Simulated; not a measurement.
# TaSe2: reference runs

Aim: a first look at TaSe2 with PBE, on the cell as given.

Program: an electronic-structure code. These are calculated values, not measurements. Logs are shortened: lines on timing, memory, paths and dates and some standing lists are left out, and cuts for length are marked.

### Step 1. The cell of the first run

The cell holds a slab with vacuum, 6 atoms: a = 3.421 Å, b = 3.440 Å, c = 30.499 Å, α = 90.00°, β = 90.00°, γ = 119.81°.

### Step 2. Single point, PBE (the (0 1 0) slab of TaSe2, cut from the database cell, not relaxed)

input.yaml

```yaml
crystal:
  lattice:
    - [3.421, 0.0, 0.0]
    - [-1.7105, 2.985, 0.0]
    - [0.0, 0.0, 30.49888834]
  atoms:
    - { symbol: Se, position: [0.166, 0.332, 0.2459106023] }
    - { symbol: Ta, position: [0.5, 0.0, 0.3004763343] }
    - { symbol: Se, position: [0.166, 0.332, 0.3550420664] }
    - { symbol: Se, position: [0.666, 0.332, 0.6449579336] }
    - { symbol: Ta, position: [0.0, 0.0, 0.6995236657] }
    - { symbol: Se, position: [0.666, 0.332, 0.7540893977] }
hamiltonian:
  xc: pbe
  pseudopotentials: { kind: paw }
kpoints:
  mp_grid: { grid: [9, 9, 1] }
scf:
  occupations: { method: fermi_dirac, width: 0.05 }
output:
  forces: true
  eigenvalues: true
efield:
  axis: 3
  dipole_correction: true
  ramp_width: 0.04
```

Potentials or basis: built-in PAW.

Started as:

```sh
> dft run input.yaml --threads 4 --pin off --max-ram 11264MiB --backend cpu --events-out ev --progress --plain --runs-dir out
```

The log of the run:

```text
Warning: RAYON_NUM_THREADS=4 ignored (pool sized by the plan → 4); use --threads N
Engine: dft, aarch64-unknown-linux-gnu
Pseudopotentials: kind: paw
Pseudopotential: Se, paw, valence charge 16, recommended cutoff 420 eV (normal), Se.paw
Pseudopotential: Ta, paw, valence charge 13, recommended cutoff 420 eV (normal), Ta.paw
Functional definition: PBE
  parameter kappa = 0.804
  parameter beta = 0.06672455060314922
  exchange = pbe_x(kappa = kappa, mu = beta*pi^2/3)
  correlation = pbe_c(beta = beta)
Crystal: 6 atoms, lattice volume = 311.445 Å³
Basis set: ecut = 420 eV, 6065 PW (Γ), exchange–correlation on 48×48×432 points (8 copies of the dense FFT grid, shifted against one another)
Bands: 54, of which v1, the nominal top of the filled ones, is band 45 counted from 1 (44 counted from 0)
Symmetry: 2 space group operations
k-points: 25 of 81 (time reversal used)
Non-local potential: Se, projectors of the file, l = 0: 2, l = 1: 2, l = 2: 3, l = 3: 1
Non-local potential: Ta, projectors of the file, l = 0: 3, l = 1: 2, l = 2: 2, l = 3: 1
PAW form: soft (Blöchl's): semilocal exchange-correlation on the pseudo side does not see the compensation charge
PAW one-centre angular grid: Se, 590 points (default); XC on 64 Gauss nodes
PAW one-centre angular grid: Ta, 590 points (default); XC on 64 Gauss nodes
Initial density: superposition of atomic densities (neutral atoms: chi_scale 0, normalization atom), corrected by the library's trained network
Initial wavefunctions: pseudopotential atomic-orbital guess
Functional: x = pbe(κ = 0.804, μ = 0.2195149727645171), c = pbe(β = 0.06672455060314922)
SCF iter   1: F=—  HF=-41745.690511 eV  |F-HF|=—  |Δ(HF+E_count)|=         —  Δρ=2.83e-3  dr2=7.05e-2  ethr=1.77e-3  p=0.000 e·Å  D=1.27e-13 V/Å  ΔV_dip=-0.00 eV  dr2_dipole=1.15e-7  V_vac-E_F(+/−)=4.92/4.92 eV  ⟨swp⟩=7.2  Hψ=4952  notcnv=0  defer=9
efield: sawtooth ramp at fractional position 0.9800 (placed from the atoms, in the widest stretch of the axis that holds none; the zero of the levels goes with the place), width 0.0400; the density the first Hamiltonian is built on has a dipole p = 0.000 e·Å; the dipole correction subtracts the counter field D = 1.27e-13 V/Å, which shifts the + side's vacuum level by -0.00 eV against the − side's; the planar-averaged density in the ramp window peaks in size at 2.4e-5 e/Å³
preconditioner: auto → LDOS  [metal: Δε(μ)=0.039 eV  Ē_g=8.364 eV  σ=0.050 eV  W_gap=0.19  n_scr=62 (ndim 8)  ℏωp=12.3 eV  f_vac=0.571  D(μ)=5.76/eV (n_scr^D=16)  β→1.0]
SCF iter   2: F=—  HF=-41745.698484 eV  |F-HF|=—  |Δ(HF+E_count)|=   7.97e-3  Δρ=1.22e-3  dr2=7.39e-3  ethr=7.84e-5  p=0.000 e·Å  D=1.06e-5 V/Å  ΔV_dip=-0.00 eV  dr2_dipole=2.29e-7  V_vac-E_F(+/−)=5.40/5.40 eV  ⟨swp⟩=2.5  Hψ=2126  notcnv=0  defer=52
SCF iter   3: F=—  HF=-41745.697599 eV  |F-HF|=—  |Δ(HF+E_count)|=   8.85e-4  Δρ=5.39e-4  dr2=2.80e-3  ethr=8.21e-6  p=0.000 e·Å  D=2.25e-6 V/Å  ΔV_dip=-0.00 eV  dr2_dipole=6.39e-9  V_vac-E_F(+/−)=5.33/5.33 eV  ⟨swp⟩=3.6  Hψ=2814  notcnv=0  defer=52
SCF iter   4: F=—  HF=-41745.697340 eV  |F-HF|=—  |Δ(HF+E_count)|=   2.59e-4  Δρ=2.39e-4  dr2=7.68e-4  ethr=3.11e-6  p=-0.000 e·Å  D=-1.40e-6 V/Å  ΔV_dip=0.00 eV  dr2_dipole=1.86e-10  V_vac-E_F(+/−)=5.34/5.34 eV  ⟨swp⟩=2.0  Hψ=1450  notcnv=0  defer=52
SCF iter   5: F=—  HF=-41745.697319 eV  |F-HF|=—  |Δ(HF+E_count)|=   2.13e-5  Δρ=6.18e-5  dr2=3.82e-5  ethr=8.53e-7  p=-0.000 e·Å  D=-3.77e-7 V/Å  ΔV_dip=0.00 eV  dr2_dipole=5.05e-9  V_vac-E_F(+/−)=5.36/5.36 eV  ⟨swp⟩=2.0  Hψ=1618  notcnv=0  defer=52
SCF iter   6: F=—  HF=-41745.697310 eV  |F-HF|=—  |Δ(HF+E_count)|=   8.26e-6  Δρ=1.36e-5  dr2=1.15e-6  ethr=4.24e-8  p=-0.000 e·Å  D=-3.84e-7 V/Å  ΔV_dip=0.00 eV  dr2_dipole=1.37e-11  V_vac-E_F(+/−)=5.36/5.36 eV  ⟨swp⟩=2.5  Hψ=2058  notcnv=0  defer=52
SCF iter   7: F=-41745.697311 eV  HF=-41745.697311 eV  |F-HF|=1.12e-8  |Δ(HF+E_count)|=   4.29e-7  Δρ=3.29e-6  dr2=5.94e-8  ethr=1.11e-10  p=0.000 e·Å  D=3.65e-8 V/Å  ΔV_dip=-0.00 eV  dr2_dipole=5.37e-11  V_vac-E_F(+/−)=5.36/5.36 eV  ⟨swp⟩=10.6  Hψ=7020  notcnv=0
SCF 1 converged in 7 iterations: F = -41745.697311 eV  dr2 = 5.94e-8
SCF converged after 7 iterations
Free energy (F): -41745.697311 eV
Harris-Foulkes:  -41745.697311 eV  (|F-HF|=1.12e-8)
Internal energy: -41745.652079 eV  (E = F + TS)
E sigma→0 (E₀):  -41745.674695 eV
Entropy (-TS):   -0.045232 eV (-7.539 meV/atom)
Fermi energy:    1.615184 eV
Dipole field:    D = -0.000008 V/Å  (p = -0.000014 e·Å, saw-weighted, corrected)
Work function:   Φ+ = 5.3638 eV   Φ− = 5.3636 eV
Levels:          The Fermi level and band energies are counted from a zero that moves with the ramp; work functions are not
--- Per-component energies (eV) ---
  E_band       = -2598.558501
  E_kinetic    = 1209.264554
  E_local      = -61582.082721  (includes V_loc(G=0)·N_el)
  E_nonlocal   = -2354.813129
  E_hartree    = 30140.896623
  E_xc         = -855.757411
  E_vxc        = -803.393865  (∫ρ·V_xc dr)
  E_paw        = -24437.910176  (= ΣΔE_a)
  E_vpaw       = 650.640582  (= ΣTr[D̂ρ^β])
  E_aug_tail   = -0.002001  (compensation charges beyond the density's cutoff)
  E_efield     = 0.000000  (sawtooth field / dipole correction)
  E_vefield    = 0.000000  (∫n·V_field dr)
  E_ewald      = 16134.752183
  E_smearing   = -0.045232  (= −TS)
  E_closure    = 0.000000  (closes the sum)
  Σ components = -41745.697311   (vs F -41745.697311, Δ=0.00e0)
--- Forces (eV/Å), atoms counted from 1 ---
  atom   1  Se     0.00000000     0.04975355    -0.35738410
  atom   2  Ta     0.00000000    -0.09950155     0.00000461
  atom   3  Se     0.00000000     0.04975327     0.35739806
  atom   4  Se     0.00000000     0.04975328    -0.35739536
  atom   5  Ta     0.00000000    -0.09950180    -0.00000459
  atom   6  Se     0.00000000     0.04975366     0.35738155
  max |Σ_I F_I| component: 1.04e-5 eV/Å
--- Band table (eV; the first three rows and the last of 25) ---
  k-point 0: bands = ["-66.4021", "-66.4021", "-45.5230", "-45.5230", "-45.5227", "-45.5227", "-45.5226", "-45.5226", "-45.5223", "-45.5223", "-45.4984", "-45.4984", "-45.4983", "-45.4983", "-45.4974", "-45.4974", "-45.4974", "-45.4974", "-45.4878", "-45.4878", "-45.4856", "-45.4856", "-32.9201", "-32.9201", "-32.8333", "-32.8333", "-32.8316", "-32.8316", "-12.5059", "-12.5059", "-11.2661", "-11.2661", "-3.8978", "-3.8977", "-0.3814", "-0.3814", "-0.2933", "-0.2933", "0.0118", "0.0134", "0.7530", "0.7530", "0.7538", "0.7538", "2.3009", "2.3042", "4.8454", "4.8454", "4.9437", "4.9437", "4.9997", "4.9998", "5.0453", "5.0454"]
  k-point 1: bands = ["-66.4011", "-66.4011", "-45.5229", "-45.5229", "-45.5227", "-45.5227", "-45.5224", "-45.5224", "-45.5220", "-45.5220", "-45.4984", "-45.4984", "-45.4984", "-45.4984", "-45.4976", "-45.4976", "-45.4974", "-45.4974", "-45.4877", "-45.4877", "-45.4854", "-45.4854", "-32.9147", "-32.9147", "-32.8589", "-32.8589", "-32.8373", "-32.8373", "-12.3504", "-12.3504", "-11.1995", "-11.1995", "-3.6924", "-3.6923", "-0.9268", "-0.9268", "-0.3695", "-0.3689", "-0.1540", "-0.1540", "0.4809", "0.4809", "0.7279", "0.7286", "2.1772", "2.1790", "4.5279", "4.5395", "4.6545", "4.6584", "4.8916", "4.8916", "5.2652", "5.2652"]
  k-point 2: bands = ["-66.3986", "-66.3985", "-45.5228", "-45.5228", "-45.5227", "-45.5227", "-45.5216", "-45.5216", "-45.5213", "-45.5213", "-45.4985", "-45.4985", "-45.4985", "-45.4985", "-45.4980", "-45.4980", "-45.4975", "-45.4975", "-45.4873", "-45.4873", "-45.4851", "-45.4851", "-32.9232", "-32.9232", "-32.9011", "-32.9011", "-32.8518", "-32.8518", "-11.9280", "-11.9280", "-11.0196", "-11.0196", "-3.1729", "-3.1728", "-2.0183", "-2.0183", "-1.1896", "-1.1895", "-0.0707", "-0.0707", "0.1924", "0.1924", "0.4439", "0.4445", "1.6748", "1.6750", "4.3000", "4.3089", "4.6438", "4.6438", "4.8269", "4.8343", "5.8965", "5.8965"]
  k-point 24: bands = ["-66.3940", "-66.3940", "-45.5223", "-45.5223", "-45.5218", "-45.5218", "-45.5209", "-45.5209", "-45.5207", "-45.5207", "-45.4990", "-45.4990", "-45.4985", "-45.4985", "-45.4983", "-45.4983", "-45.4978", "-45.4978", "-45.4867", "-45.4867", "-45.4844", "-45.4844", "-33.0056", "-33.0056", "-32.9048", "-32.9048", "-32.8774", "-32.8774", "-11.0904", "-11.0904", "-10.6603", "-10.6603", "-3.1817", "-3.1817", "-2.3578", "-2.3578", "-2.1637", "-2.1636", "-1.2248", "-1.2248", "-0.7008", "-0.7008", "0.3743", "0.3744", "1.5914", "1.5914", "4.3324", "4.3344", "5.0600", "5.0600", "5.2054", "5.2081", "6.6873", "6.6916"]
```

Wall time 8.9 s (4 threads of Arm Neoverse V1, shared host); peak memory 0.8 GiB.

Results:

```yaml
Free_energy: -41745.6973 eV
Largest_force: 0.361 eV/Å
Band_gap_on_the_k_mesh: none (metal or under the smearing width)
Work_function_of_the_upper_face: 5.36 eV
Work_function_of_the_lower_face: 5.36 eV
Dipole_across_the_slab: 0.000 e·Å
```

Forces on the atoms (eV/Å):
```
Se   0.000  0.050 -0.357
Ta   0.000 -0.100  0.000
Se   0.000  0.050  0.357
Se   0.000  0.050 -0.357
Ta   0.000 -0.100  0.000
Se   0.000  0.050  0.357
```

Levels at points of the mesh, in eV from the Fermi level:
```tsv
k point	band 42	band 43	band 44	band 45	band 46	band 47
(0.00, 0.00, 0.00)	-0.86	-0.86	-0.86	0.69	0.69	3.23
```
